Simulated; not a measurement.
Superlattices of relaxed bulk Ir (Fm-3m, 14.50 Å³/atom, gap on the mesh 0.00 eV) and Rh in the same structure; m/n counts planes of the exchanged element, first for Ir. Cell and atoms are relaxed, and the formation energy counts from both relaxed end members.

The calculation used DFT PBE, scalar-relativistic, plane waves, PAW.

Settings: cutoff 420 eV, Γ-centred mesh 18×18×2 on the computed 9-atom cell, Gaussian smearing of 0.10 eV; no spin polarisation.

Start (4/5 along [111]):

```xyz
9
Lattice="2.7210 0.0000 0.0000 -1.3605 2.3564 0.0000 0.0000 0.0000 19.9951" Properties=species:S:1:pos:R:3 pbc="T T T"
Ir    0.0000    0.0000    0.0000
Ir    0.0000    1.5710    2.2217
Ir    1.3605    0.7855    4.4433
Ir    0.0000    0.0000    6.6650
Rh    0.0000    1.5710    8.8867
Rh    1.3605    0.7855   11.1084
Rh    0.0000    0.0000   13.3300
Rh    0.0000    1.5710   15.5517
Rh    1.3605    0.7855   17.7734
```

Question: Relax it.

Answer: The free energy falls by 1 meV/atom.

| Quantity | Value |
| --- | --- |
| formation energy (meV/atom) | -4.6 |
| volume (Å³/atom) | 14.26 |
| gap on the mesh (eV) | 0 |

Relaxed structure:
```yaml
crystal:
  lattice:
    - [2.72281, 0.00000, 0.00000]
    - [-1.36140, 2.35802, 0.00000]
    - [0.00000, 0.00000, 19.98588]
  atoms:
    - { symbol: Ir, position: [0.00000, 0.00000, 0.99880] }
    - { symbol: Ir, position: [0.33333, 0.66667, 0.11052] }
    - { symbol: Ir, position: [0.66667, 0.33333, 0.22282] }
    - { symbol: Ir, position: [0.00000, 0.00000, 0.33453] }
    - { symbol: Rh, position: [0.33333, 0.66667, 0.44563] }
    - { symbol: Rh, position: [0.66667, 0.33333, 0.55653] }
    - { symbol: Rh, position: [0.00000, 0.00000, 0.66667] }
    - { symbol: Rh, position: [0.33333, 0.66667, 0.77681] }
    - { symbol: Rh, position: [0.66667, 0.33333, 0.88771] }
```

Spin-orbit coupling is left out, which matters for the bands of heavy elements.

Small energy differences in metals hang on the k mesh (about 10 mJ/m² or 1 to 2 meV/atom on the mesh of the relaxation).

It took 3 min on 2 threads of Arm Neoverse V2 (shared host), peak memory 0.88 GiB.